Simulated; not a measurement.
The following input was run with an electronic-structure code.

```yaml
crystal:
  lattice:
    - [3.438310917, 0.0385519259, 0.0251999744]
    - [-1.6857685113, 3.0800556285, 0.0087790951]
    - [0.0386251873, 0.0378380655, 5.5606776139]
  atoms:
    - { symbol: Ca, position: [-0.0248496406, -0.0421477259, 0.5117745449] }
    - { symbol: Mg, position: [0.6915163106, 0.3754810559, -0.0117745449] }
basis:
  ecutwfc: 420
kpoints:
  mp_grid: { grid: [12, 12, 8] }
hamiltonian:
  xc: pbesol
scf:
  occupations: { method: gaussian, width: 0.1 }
output:
  forces: true
  stress: true
  eigenvalues: true
```

It can be run as
```bash
dft run input.yaml --threads 1 --pin off --backend cpu --events-out ev --progress --plain --runs-dir out  # memory cap (--max-ram) not shown
```

Theory: DFT PBEsol, scalar-relativistic, plane waves, PAW.

From the run's log, abridged:

```
Pseudopotentials: kind: paw
Pseudopotential: Ca, paw, valence charge 10, recommended cutoff 420 eV (normal)
Pseudopotential: Mg, paw, valence charge 10, recommended cutoff 420 eV (normal)
Functional definition: PBEsol
Crystal: 2 atoms, lattice volume = 59.244 Å³
Basis set: ecut = 420 eV, 1135 PW (Γ), exchange–correlation on 48×48×80 points (8 copies of the dense FFT grid, shifted against one another)
Bands: 14, of which v1, the nominal top of the filled ones, is band 10 counted from 1 (9 counted from 0)
Symmetry: 1 space group operations
Space group: P1 (ITA 1), of the structure as read, at distance tolerance 3.9e-5 Å
k-points: 580 of 1152 (time reversal used)
Initial density: superposition of atomic densities (neutral atoms: chi_scale 0, normalization atom), corrected by the library's trained network
Initial wavefunctions: pseudopotential atomic-orbital guess
Functional: x = pbesol(κ = 0.804, μ = 0.12345679), c = pbesol(β = 0.046)
SCF iter   1: F=—  HF=-3705.612800 eV  |F-HF|=—  |Δ(HF+E_count)|=         —  Δρ=2.44e-3  dr2=5.34e-3  ethr=1.77e-3  ⟨swp⟩=7.1  Hψ=56199  notcnv=0
SCF iter   2: F=—  HF=-3705.612269 eV  |F-HF|=—  |Δ(HF+E_count)|=   5.32e-4  Δρ=1.08e-3  dr2=6.64e-4  ethr=2.67e-5  ⟨swp⟩=1.1  Hψ=12876  notcnv=0
SCF iter   3: F=—  HF=-3705.612090 eV  |F-HF|=—  |Δ(HF+E_count)|=   1.78e-4  Δρ=3.61e-4  dr2=9.90e-5  ethr=3.32e-6  ⟨swp⟩=2.3  Hψ=13959  notcnv=0
SCF iter   4: F=—  HF=-3705.612081 eV  |F-HF|=—  |Δ(HF+E_count)|=   8.94e-6  Δρ=1.20e-4  dr2=1.32e-5  ethr=4.95e-7  ⟨swp⟩=2.1  Hψ=10524  notcnv=0
SCF iter   5: F=—  HF=-3705.612079 eV  |F-HF|=—  |Δ(HF+E_count)|=   2.34e-6  Δρ=3.24e-5  dr2=1.17e-6  ethr=6.59e-8  ⟨swp⟩=2.2  Hψ=13276  notcnv=0
SCF iter   6: F=—  HF=-3705.612079 eV  |F-HF|=—  |Δ(HF+E_count)|=   1.37e-7  Δρ=9.92e-6  dr2=1.55e-7  ethr=5.83e-9  ⟨swp⟩=1.3  Hψ=8357  notcnv=0
SCF iter   7: F=-3705.612079 eV  HF=-3705.612079 eV  |F-HF|=8.55e-9  |Δ(HF+E_count)|=   2.93e-8  Δρ=2.36e-6  dr2=1.17e-8  ethr=5.00e-10  ⟨swp⟩=4.2  Hψ=26169  notcnv=0
SCF 1 converged in 7 iterations: F = -3705.612079 eV  dr2 = 1.17e-8
SCF converged after 7 iterations
Free energy (F): -3705.612079 eV
Harris-Foulkes:  -3705.612079 eV  (|F-HF|=8.55e-9)
Internal energy: -3705.605021 eV  (E = F + TS)
E sigma→0 (E₀):  -3705.608550 eV
Entropy (-TS):   -0.007058 eV (-3.529 meV/atom)
Fermi energy:    5.753840 eV
--- Per-component energies (eV) ---
  E_band       = -516.317097
  E_kinetic    = 352.264804
  E_local      = -2462.118303  (includes V_loc(G=0)·N_el)
  E_nonlocal   = 161.716911
  E_hartree    = 864.901801
  E_xc         = -162.958863
  E_vxc        = -205.470506  (∫ρ·V_xc dr)
  E_paw        = -1118.455563  (= ΣΔE_a)
  E_vpaw       = -92.513963  (= ΣTr[D̂ρ^β])
  E_aug_tail   = -0.000008  (compensation charges beyond the density's cutoff)
  E_ewald      = -1341.133456
  E_core_change = 0.177657  (= ΣΔE_core)
  E_smearing   = -0.007058  (= −TS)
--- Forces (eV/Å), atoms counted from 1 ---
  atom   1  Ca     0.05398985     0.18499904    -0.33990020
  atom   2  Mg    -0.05398729    -0.18500177     0.33989913
--- Stress (GPa, compression-positive) ---
        1.527684      -0.478996      -0.183602
       -0.478996       2.676605      -0.523274
       -0.183602      -0.523274       1.157431
  P = ⅓ Tr σ = 1.7872 GPa (17.872 kbar)
--- Band table (eV; the first three rows and the last of 580) ---
  k-point 0: bands = ["-69.9083", "-36.8563", "-36.8453", "-36.8430", "-35.5259", "-16.6270", "-16.4823", "-16.4763", "0.3389", "4.7988", "5.3017", "8.3226", "8.7884", "9.9122"]
  k-point 1: bands = ["-69.9083", "-36.8563", "-36.8453", "-36.8431", "-35.5259", "-16.6274", "-16.4823", "-16.4763", "0.4197", "4.1399", "5.9162", "8.3265", "8.7911", "9.8940"]
  k-point 2: bands = ["-69.9083", "-36.8563", "-36.8453", "-36.8431", "-35.5258", "-16.6284", "-16.4823", "-16.4762", "0.6541", "3.3159", "6.5902", "8.3361", "8.7978", "9.8524"]
  k-point 579: bands = ["-69.9077", "-36.8602", "-36.8520", "-36.8425", "-35.4816", "-16.8275", "-16.5736", "-16.5654", "4.4226", "5.2069", "5.4300", "6.5100", "8.2672", "8.8579"]
```

Self-consistency was reached.

Timing: the PBEsol single point behind this (2 atoms in its input) needed 22 s (wall time) on one thread (processor not recorded). The program was a development build.
